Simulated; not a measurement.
A plane-wave DFT run (scalar-relativistic PAW potentials unless the input names others): input and command.

```yaml
crystal:
  lattice:
    - [1.30005993, 0.75058995, 4.33523629]
    - [-1.30005993, 0.75058995, 4.33523629]
    - [0.0, -1.5011799, 4.33523629]
  atoms:
    - { symbol: Ga, position: [0.4362104686, 0.4362104686, 0.4362104686] }
    - { symbol: Ga, position: [0.5637895314, 0.5637895314, 0.5637895314] }
    - { symbol: P, position: [0.0579679984, 0.0579679984, 0.0579679984] }
    - { symbol: P, position: [0.9420320016, 0.9420320016, 0.9420320016] }
basis:
  ecutwfc: 420
kpoints:
  mp_grid: { grid: [9, 9, 9] }
hamiltonian:
  xc: pbe
scf:
  occupations: { method: gaussian, width: 0.02 }
  max_iter: 60
output:
  forces: true
  eigenvalues: true
  stress: true
```

```bash
dft run input.yaml --threads 1 --pin off --max-ram 2560MiB --backend cpu --events-out ev --progress --plain --runs-dir out
```

Abridged log:
```
Pseudopotentials: kind: paw
Pseudopotential: Ga, paw, valence charge 13, recommended cutoff 420 eV (normal)
Pseudopotential: P, paw, valence charge 5, recommended cutoff 420 eV (normal)
Functional definition: PBE
Crystal: 4 atoms, lattice volume = 25.382 Å³
Basis set: ecut = 420 eV, 501 PW (Γ), FFT grids on a1−a3, a2−a3, a3, exchange–correlation on 36×36×64 points (8 copies of the dense FFT grid, shifted against one another)
Bands: 22, of which v1, the nominal top of the filled ones, is band 18 counted from 1 (17 counted from 0)
Symmetry: 12 space group operations
Space group: R-3m (ITA 166), of the structure as read, at distance tolerance 2.9e-5 Å
k-points: 85 of 729
Initial density: superposition of atomic densities (neutral atoms: chi_scale 0, normalization atom), corrected by the library's trained network
Initial wavefunctions: pseudopotential atomic-orbital guess
Functional: x = pbe(κ = 0.804, μ = 0.21951497), c = pbe(β = 0.06672455)
SCF iter   1: F=—  HF=-9011.290559 eV  |F-HF|=—  |Δ(HF+E_count)|=         —  Δρ=8.02e-2  dr2=1.06e0  ethr=1.77e-3  ⟨swp⟩=10.9  Hψ=13995  notcnv=0
SCF iter   2: F=—  HF=-9010.878950 eV  |F-HF|=—  |Δ(HF+E_count)|=   4.12e-1  Δρ=2.10e-2  dr2=8.99e-2  ethr=1.77e-3  ⟨swp⟩=3.5  Hψ=4741  notcnv=0  defer=22
SCF iter   3: F=—  HF=-9010.822536 eV  |F-HF|=—  |Δ(HF+E_count)|=   5.64e-2  Δρ=1.21e-2  dr2=2.20e-2  ethr=2.50e-4  ⟨swp⟩=3.6  Hψ=4145  notcnv=0  defer=23
SCF iter   4: F=—  HF=-9010.813579 eV  |F-HF|=—  |Δ(HF+E_count)|=   8.96e-3  Δρ=3.94e-3  dr2=2.17e-3  ethr=6.10e-5  ⟨swp⟩=4.8  Hψ=4361  notcnv=0  defer=23
SCF iter   5: F=—  HF=-9010.812934 eV  |F-HF|=—  |Δ(HF+E_count)|=   6.45e-4  Δρ=1.58e-3  dr2=3.76e-4  ethr=6.02e-6  ⟨swp⟩=2.9  Hψ=3939  notcnv=0  defer=20
SCF iter   6: F=—  HF=-9010.812955 eV  |F-HF|=—  |Δ(HF+E_count)|=   2.10e-5  Δρ=4.89e-4  dr2=3.16e-5  ethr=1.04e-6  ⟨swp⟩=3.0  Hψ=3532  notcnv=0  defer=20
SCF iter   7: F=—  HF=-9010.812972 eV  |F-HF|=—  |Δ(HF+E_count)|=   1.75e-5  Δρ=7.50e-5  dr2=8.20e-7  ethr=8.79e-8  ⟨swp⟩=3.3  Hψ=3675  notcnv=0  defer=20
SCF iter   8: F=-9010.812973 eV  HF=-9010.812973 eV  |F-HF|=7.89e-10  |Δ(HF+E_count)|=   2.22e-7  Δρ=7.06e-6  dr2=6.99e-9  ethr=2.78e-10  ⟨swp⟩=15.0  Hψ=13901  notcnv=0
SCF 1 converged in 8 iterations: F = -9010.812973 eV  dr2 = 6.99e-9
SCF converged after 8 iterations
Free energy (F): -9010.812973 eV
Harris-Foulkes:  -9010.812973 eV  (|F-HF|=7.89e-10)
Internal energy: -9010.812800 eV  (E = F + TS)
E sigma→0 (E₀):  -9010.812886 eV
Entropy (-TS):   -0.000173 eV (-0.043 meV/atom)
Fermi energy:    32.451280 eV
--- Forces (eV/Å), atoms counted from 1 ---
  atom   1  Ga     0.00000000     0.00000000     3.68562407
  atom   2  Ga     0.00000000     0.00000000    -3.68562407
  atom   3  P      0.00000000     0.00000000     8.01802780
  atom   4  P      0.00000000     0.00000000    -8.01802780
--- Stress (GPa, compression-positive) ---
      992.492436       0.000000       0.000000
        0.000000     992.492436       0.000000
        0.000000       0.000000    1085.174270
  P = ⅓ Tr σ = 1023.3864 GPa (10233.864 kbar)
```

Q: The run was meant for a cell not far from equilibrium. Find the fault.

A: The fault is a lattice far too small (lattice vectors times 0.700). Setting it back cures it. The run converged all the same, with an energy at zero smearing 16.9 eV/atom above the reference's, pressure 1023.39 GPa, largest force 8.018 eV/Å, no gap on the mesh, so convergence alone doesn't show that an input is right. A reference run of the cell with lattice vectors 1.8572 1.0723 6.1932; -1.8572 1.0723 6.1932; 0.0000 -2.1445 6.1932 Å and the atoms in their places converged, and the end of its own relaxation has pressure 11.92 GPa, largest force 0.008 eV/Å, gap on the mesh 0.73 eV (its cell was held, or driven to that pressure on purpose).

It took 5 s on 1 thread of Arm Neoverse V1, with other jobs on the host, peak memory 0.31 GiB.